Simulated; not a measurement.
# Pd: the effect of target pressure

The system is Pd.

```xyz
1
Lattice="-1.5723 1.5723 1.5723 1.5723 -1.5723 1.5723 1.5723 1.5723 -1.5723" Properties=species:S:1:pos:R:3 pbc="T T T"
Pd    0.0000    0.0000    0.0000
```

This isn't the form of Pd at room conditions, which is fcc.

Alike in all runs:

```yaml
Program: an electronic-structure code
Task: relaxation of cell and atoms
Functional: PBEsol
Potentials_or_basis: built-in PAW
Cutoff: "420 eV (not typed: the program's choice for these potentials)"
k_mesh: 12 × 12 × 12
Occupations: fermi-dirac, width 0.05 eV
Spin: no spin polarisation
```

Each run relaxes the cell or the atoms first.

| target pressure | relaxed volume (Å³/atom) |
| --- | --- |
| 0 GPa | 14.66 |
| 2 GPa | 14.52 |
| 5 GPa | 14.32 |
| 10 GPa | 14.02 |
| 20 GPa | ? |
| 30 GPa | 13.11 |

**Question.** What does the run with target pressure 20 GPa give?

**Answer.** Relaxed volume 13.52 Å³/atom.

Worked out: In Murnaghan's law V^(-B') rises as a straight line in P. The other rows fit best with B' = 5.0, V0 = 14.66 Å³/atom and B0 = 200 GPa, which gives 13.52 Å³/atom at 20 GPa, against the run's 13.52.

Caveats: the plane-wave basis is chosen anew once the cell has moved, so the energies of steps on either side of that aren't comparable; the PAW data sets come from PBE, with cores solved anew for the run's functional, which leaves a small shift of forces and pressure; the volume moved by over 15 % (some runs).

Cost: 6 timed runs behind this (PBEsol cell relaxation) took 3.2 to 4.3 s of wall time each (median 4 s), on 2 threads of Arm Neoverse V1. Launch command: `dft run input.yaml --threads 2 --pin off --max-ram 5632MiB --backend cpu --events-out ev --progress --plain --runs-dir out`. The hosts were shared, so the times are rough. The program was a development build.
